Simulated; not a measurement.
# InSb: Seebeck coefficient and carrier response

The calculation used DFT PBEsol, scalar-relativistic, plane waves, PAW. Settings: 420 eV plane-wave cutoff, Γ-centred 12×12×12 mesh, Fermi-Dirac smearing of 0.15 eV. No spin polarisation.

Equilibrium structure at this level:
```
CELL_PARAMETERS angstrom
0.00000 3.25993 3.25993
3.25993 0.00000 3.25993
3.25993 3.25993 0.00000
ATOMIC_POSITIONS crystal
In 0.00000 0.00000 0.00000
Sb 0.75000 0.75000 0.75000
```

In a metal these results depend on the k mesh and the smearing. Spin–orbit coupling is left out, which matters for heavy elements.

Constant relaxation time and rigid bands. The levels are interpolated over the whole zone and filled by a Fermi function at the stated temperature, with the chemical potential set by the electron count. Seebeck coefficients of a few μV/K are small differences and uncertain even in sign.

**Question.** Give the Drude plasma energies, the density of states at the chemical potential and σ/τ at 300 K.

**Answer.**
- Plasma energy xx, yy, zz: 0.18, 0.18, 0.18 eV
- Density of states (thermally broadened): 0.00 states/eV/cell
- Conductivity over τ, xx, yy, zz: 0.0, 0.0, 0.0 ×10²⁰ (Ω·m·s)⁻¹

**Question.** And the Seebeck coefficient (μV/K)?

**Answer.**
| T (K) | Sxx | Syy | Szz |
| --- | --- | --- | --- |
| 300 | -31.4 | -31.4 | -31.4 |
| 600 | -27.7 | -27.7 | -27.7 |
| 900 | -62.8 | -62.8 | -62.8 |

The bands only touch here, so at this level the crystal is a zero-gap semiconductor or semimetal, not an ordinary metal; spin–orbit coupling, left out, can open or move such a gap.

Cost: 1 run of about 2.4 core-minutes, on AMD EPYC 7R43 (Zen 3) (shared hosts).